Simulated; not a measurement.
A short bond in HBr

```
H Br
1.0
     3.06000   -2.72000    0.00000
     3.06000    2.72000    0.00000
     0.00000    0.00000    5.61400
H Br
2 2
Direct
  0.92500 0.07500 0.17900
  0.07500 0.92500 0.67900
  0.75000 0.25000 0.00000
  0.25000 0.75000 0.50000
```

The cell is entry 1538548 of the Crystallography Open Database, unrelaxed.

Its shortest bond, of 1.384 Å between atom 1 (H) and the nearest image of atom 3 (Br), is scaled by moving both atoms along it, with the cell held and the other atoms too. The force apart is half the difference of the two atoms' forces along the bond; it holds the pull and push of their other neighbours too.

Computed with an electronic-structure code; functional PBE, scalar-relativistic. Settings: a Γ-centred 5×5×4 k mesh, Fermi–Dirac smearing of 0.03 eV, no spin polarisation. Methods: LAPW: all electrons, basis error target 1 meV/atom; PAW: frozen-core files, cutoff 420 eV.

Energies are extrapolated to zero smearing and count from the unscaled cell; pressure is positive in compression; gaps take the mesh and a band path. No temperature or zero-point motion is included.

```csv
bond (Å),force apart (eV/Å),P LAPW (GPa),ΔE LAPW (eV/atom),P PAW − LAPW (GPa),ΔE PAW − LAPW (meV/atom),force PAW − LAPW (eV/Å)
1.384,1.67,3.47,0.000,0.03,0.0,0.017
1.246,7.49,7.60,?,0.04,0.8,0.030
1.177,12.27,10.55,0.316,0.02,1.2,0.003
```

Task: What belongs in the row "1.246", column "ΔE LAPW (eV/atom)"?

Result: 0.147.

Task: How do the Löwdin populations by LAPW change from the unscaled cell to the last row, on the two atoms of the bond?

Result: Br3 4s 1.86 → 1.79, Br3 4p 5.25 → 5.29 electrons an atom. These are projections on the shells that the free atoms fill; 0.15 e a cell lies outside them at the start and 0.19 e at the end.

Timing: 6 timed runs behind this (inputs of 4 atoms) needed 3.2 s to 2.1 min of wall time each (median 32 s), on one thread of Intel Xeon Platinum 8488C (Sapphire Rapids). Launch command: `dft run input.yaml --threads 1 --pin off --max-ram 3072MiB --backend cpu --events-out ev --progress --plain --runs-dir out`. The hosts were shared, and the program was a development build.
